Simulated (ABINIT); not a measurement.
The system is ScGa3.

```
Ga Sc
1.0
     4.09500    0.00000    0.00000
     0.00000    4.09500    0.00000
     0.00000    0.00000    4.09500
Ga Sc
3 1
Direct
  0.50000 0.50000 0.00000
  0.50000 0.00000 0.50000
  0.00000 0.50000 0.50000
  0.00000 0.00000 0.00000
```

```yaml
Program: ABINIT 10.8.3 (patched build)
Task: single point
Functional: PBE
Potentials_or_basis: JTH PAW PBE v2.0
Cutoff: 463 eV
k_mesh: 7 × 7 × 7
Occupations: fermi-dirac, width 0.05 eV
Spin: no spin polarisation
```

On this cell: pressure 1.2 GPa; largest force zero by symmetry; band gap on the k mesh none (metal or under the smearing width).

The same run follows on a disturbed copy (atoms moved at random, drawn with an rms of 0.05 Å):

```
CELL_PARAMETERS angstrom
4.09500 0.00000 0.00000
0.00000 4.09500 0.00000
0.00000 0.00000 4.09500
ATOMIC_POSITIONS crystal
Ga 0.49546 0.49556 0.99479
Ga 0.50972 0.00018 0.50113
Ga 0.00816 0.49737 0.50501
Sc 0.99665 0.99769 0.00826
```

Task: What changes?

Result: The energy (extrapolated to zero smearing) moves by +2.7 meV/atom; pressure 1.3 GPa; largest force 0.231 eV/Å; band gap on the k mesh none (metal or under the smearing width).

Forces on the atoms (eV/Å):
```
Ga   0.080  0.061  0.108
Ga  -0.181 -0.050  0.056
Ga  -0.072  0.028 -0.016
Sc   0.172 -0.039 -0.149
```

Stress tensor (GPa, compression positive):
```
 1.28 -0.01 -0.02
-0.01  1.17  0.01
-0.02  0.01  1.31
```

Run times: of two timed runs behind this (PBE single point; inputs of 4 atoms), the shorter needed 39 s of wall time and the longer 6.5 min, on one thread of Arm Neoverse V2. Launch command: `abinit run.abi > log 2>&1`. The hosts were shared, so the times are rough.
